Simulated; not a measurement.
Cell and atoms are relaxed with the symmetry kept. Start:

```
CELL_PARAMETERS angstrom
1.26449 0.73005 10.15276
-1.26449 0.73005 10.15276
0.00000 -1.46011 10.15276
ATOMIC_POSITIONS crystal
Zn 0.00000 0.00000 0.00000
Ni 0.40131 0.40131 0.40131
Ni 0.80058 0.80058 0.80058
Ni 0.19942 0.19942 0.19942
Ni 0.59869 0.59869 0.59869
```

The calculation used an electronic-structure code, DFT PBE, scalar-relativistic, plane waves, PAW.

Plane waves to 420 eV, a k mesh through Γ of 18×18×18 on the computed 5-atom cell and Gaussian smearing (0.10 eV); collinear spin from starting moments 0 0.36 0.62 0.62 0.36 μB.

Question: What does it relax to?

Answer: The volume goes up by 0.12 Å³/atom to 11.36 Å³/atom, and the energy falls by 0.7 meV/atom. The cell ends with a moment of 1.78 μB (only this magnetic start was tried). Final structure:
Space group R-3m:H (No. 166). a = 2.538 Å, b = 2.538 Å, c = 30.568 Å, α = 90.00°, β = 90.00°, γ = 120.00°
| atom | site | symmetry | x | y | z |
| --- | --- | --- | --- | --- | --- |
| Zn | 3a | -3m | 0.0000 | 0.0000 | 0.0000 |
| Ni | 6c | 3m | 0.6667 | 0.3333 | 0.7348 |
| Ni | 6c | 3m | 0.0000 | 0.0000 | 0.8006 |

The PBE cell relaxation behind this (5 atoms in its input) took 19 min (wall time) on one thread (processor not recorded). The program was a development build.
